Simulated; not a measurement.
The system is TbO2.

```
CELL_PARAMETERS angstrom
0.00000 2.61000 2.61000
2.61000 0.00000 2.61000
2.61000 2.61000 0.00000
ATOMIC_POSITIONS crystal
Tb 0.00000 0.00000 0.00000
O 0.75000 0.75000 0.75000
O 0.25000 0.25000 0.25000
```

Alike in all runs: program unnamed; functional PBEsol; potentials or basis built-in PAW; cutoff 420 eV (not typed: the program's choice for these potentials); k mesh 9 × 9 × 9; occupations fermi-dirac, width 0.05 eV.

Starts and where they ended:

| start | free energy over the lowest (meV/atom) | net moment (μB) | site or absolute moments (μB) | gap |
| --- | --- | --- | --- | --- |
| no spin polarisation | 1995.1 | - | - | none (metal or under the smearing width) |
| collinear spin, random start of up to 6.04 μB | 0.0 | -6.99 | Tb -6.25; O -0.32 | 0.31 eV |
| collinear spin, ferromagnetic start of up to 7.5 μB | 0.0 | 6.99 | Tb +6.25; O +0.32 | 0.31 eV |
| collinear spin, ferromagnetic start of up to 6 μB | 0.0 | 6.99 | Tb +6.25; O +0.32 | 0.31 eV |

Allowing spin polarisation gains 1995 meV/atom. A still lower state may exist.

Caveats: without U or exact exchange the f levels are misplaced, which can close gaps and shift moments and volumes; the magnetic or orbital state may not be the lowest (some runs); odd divisions of the mesh miss points on the zone boundary, where band edges often lie, so the gap on the mesh can be too wide (some runs); spin-orbit coupling is left out, which moves the levels of the heavy elements (some runs); an odd number of electrons without spin polarisation forces a metal (some runs); a magnetic or distorted state may lie lower (some runs).

Time and hardware: 4 timed runs behind this (PBEsol single point; inputs of 3 atoms) took 1.6 to 9.4 s of wall time each, on 2 threads of Arm Neoverse V2. Launch command: `dft run input.yaml --threads 2 --pin off --max-ram 5632MiB --backend cpu --events-out ev --progress --plain --runs-dir out`. The hosts were shared with other jobs. The program was a development build.
